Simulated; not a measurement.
# Relaxation path: AgAu

DFT, PBE, PAW with the program's default frozen-core files, scalar-relativistic; a Γ-centred 14×14×8 k mesh, Fermi–Dirac smearing of 0.05 eV, no spin polarisation. The run relaxes shape and atoms at held volume.

Command: `dft run input.yaml --threads 1 --pin off --max-ram 2048MiB --backend cpu --events-out ev --progress --plain --runs-dir out` It took 16 s on 1 thread of Intel(R) Xeon(R) Platinum 8488C (Sapphire Rapids), on a shared host, peak memory 0.42 GiB.

PAW: frozen-core files, cutoff 420 eV; forces are relaxed below 0.01 eV/Å.

Each step lists its free energy a cell above the last geometry, the pressure, the cell vectors (Å), and Cartesian positions (Å) with forces (eV/Å).

The first step:

```
step 1  dF = 8.41 meV  P = 20.9 GPa
  cell 2.8339 0.0000 0.0000  -1.4169 2.4542 0.0000  0.0000 0.0000 4.5348
  Ag 0.0000 0.0000 2.2674   0.0000 0.0000 0.0000
  Au 1.4169 0.8181 0.0000   0.0000 0.0000 0.0000
```

Spin–orbit coupling is left out, which matters for the heavy atoms.

Q: Where does the relaxation end, and by which steps?

A: After 3 geometries, with conventional a, b, c = 2.808, 2.808, 4.619 Å, at 15.770 Å³/atom and 20.7 GPa in space group P-6m2, with a shortest distance of 2.808 Å. The further steps:
```
step 2  dF = 0.00 meV  P = 20.7 GPa
  cell 2.8074 0.0000 0.0000  -1.4037 2.4313 0.0000  0.0000 0.0000 4.6206
  Ag 0.0000 0.0000 2.3103   0.0000 0.0000 0.0000
  Au 1.4037 0.8104 0.0000   0.0000 0.0000 0.0000
step 3  dF = 0.00 meV  P = 20.7 GPa
  cell 2.8081 0.0000 0.0000  -1.4040 2.4318 0.0000  0.0000 0.0000 4.6186
  Ag 0.0000 0.0000 2.3093   0.0000 0.0000 0.0000
  Au 1.4040 0.8106 0.0000   0.0000 0.0000 0.0000
step 4  dF = 0.01 meV  P = 20.7 GPa  (same geometry on a basis chosen anew; earlier energies don't compare to the last digit)
  cell 2.8081 0.0000 0.0000  -1.4040 2.4318 0.0000  0.0000 0.0000 4.6186
  Ag 0.0000 0.0000 2.3093   0.0000 0.0000 0.0000
  Au 1.4040 0.8106 0.0000   0.0000 0.0000 0.0000
```
